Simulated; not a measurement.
Elastic constants of RbH (Fm-3m), step by step

```
CELL_PARAMETERS angstrom
0.00000 2.96195 2.96195
2.96195 0.00000 2.96195
2.96195 2.96195 0.00000
ATOMIC_POSITIONS crystal
Rb 0.00000 0.00000 0.00000
H 0.50000 0.50000 0.50000
```

Level of theory, where no other is named: PBEsol, all-electron LAPW, scalar-relativistic. k mesh 8×8×8, fixed occupations, basis error target 1 meV/atom. The cell was relaxed by PAW under this functional, which moved its volume by -6 % from the database entry's.

The cell is cubic and carries a residual pressure of 0.02 GPa at this level. Each strain component that symmetry leaves independent is applied at ±0.003, the ions relax wherever a strain frees them, and the stress (tension positive, GPa) is read. Shears are engineering strains, γ = 2ε.

```csv
strain,size,σxx,σyy,σzz,σyz,σxz,σxy
xx,-0.003,-0.1021,-0.0294,-0.0294,0.0000,0.0000,0.0000
xx,+0.003,0.0679,-0.0021,-0.0021,0.0000,0.0000,0.0000
yz,-0.003,-0.0156,-0.0157,-0.0157,-0.0231,0.0000,0.0000
yz,+0.003,-0.0156,-0.0157,-0.0157,0.0231,0.0000,0.0000
```

A central difference gives one constant, for example C11 ≈ (0.0679 − (-0.1021))/(0.006) = 28.3 GPa; the program then imposes the crystal's symmetry on the whole matrix.

Q: What are the independent elastic constants?

A: C11 = 28.3, C12 = 4.5, C44 = 7.7 GPa.

Q: Do they meet the Born conditions?

A: C11 − C12 = 23.8, C11 + 2C12 = 37.4 and C44 = 7.7 GPa must all be positive, so the crystal is elastically stable; that says nothing yet of its phonons.

Q: What moduli does a random aggregate of grains have?

A: B = (C11 + 2C12)/3 = 12.5 GPa. G_V = (C11 − C12 + 3C44)/5 = 9.4 and G_R = 5(C11 − C12)C44/(4C44 + 3(C11 − C12)) = 9.0, so G_H = 9.2 GPa. Then E = 9BG/(3B + G) = 22.1 GPa, ν = (3B − 2G)/(6B + 2G) = 0.205 and B/G = 1.36, on the brittle side of Pugh's 1.75 (a rule of thumb, made for metals; it doesn't predict ductility here).

Q: With the density of 2.763 g/cm³, how fast does sound travel, and what Debye temperature follows?

A: 

```
direction  slow (m/s)  middle (m/s)  fast (m/s)
    [100]        1671          1671        3202
    [110]        1671          2074        2956
    [111]        1949          1949        2870
```

The mean of v⁻³ over directions and branches gives v_m = 2004 m/s and θ_D = (ħ/k_B) v_m (6π²n)^(1/3) = 201 K, n being atoms per volume. Young's modulus spans 19 to 27 GPa over directions, and the universal anisotropy index is 0.23.

Q: How far do the constants move if PAW replaces LAPW in the same cell?

A: 

```json
{"constant": "C11", "LAPW (GPa)": "28.3", "PAW (GPa)": "28.3", "difference": "0.0"}
{"constant": "C12", "LAPW (GPa)": "4.5", "PAW (GPa)": "4.6", "difference": "0.1"}
{"constant": "C44", "LAPW (GPa)": "7.7", "PAW (GPa)": "7.7", "difference": "0.0"}
```

Q: What happens at 2 GPa (cell relaxed there)?

A: The volume falls to 0.8835 of its value, and C11 = 46.1, C12 = 6.3, C44 = 7.0 GPa (slopes of the stress), in this structure whether or not another phase takes over.

Caveats: the frozen-core PAW files of the compared runs were fitted under PBE, their cores solved anew for this functional.

Timing: 3 timed runs behind this (PBEsol elastic-constant; inputs of 2 atoms) took 4.7 to 13 s of wall time each, on one thread of Intel Xeon 6975P-C (Granite Rapids). Launch command: `dft run input.yaml --threads 1 --pin off --max-ram 2560MiB --backend cpu --events-out ev --progress --plain --runs-dir out`. The hosts were shared, so the times are rough. The program was a development build.
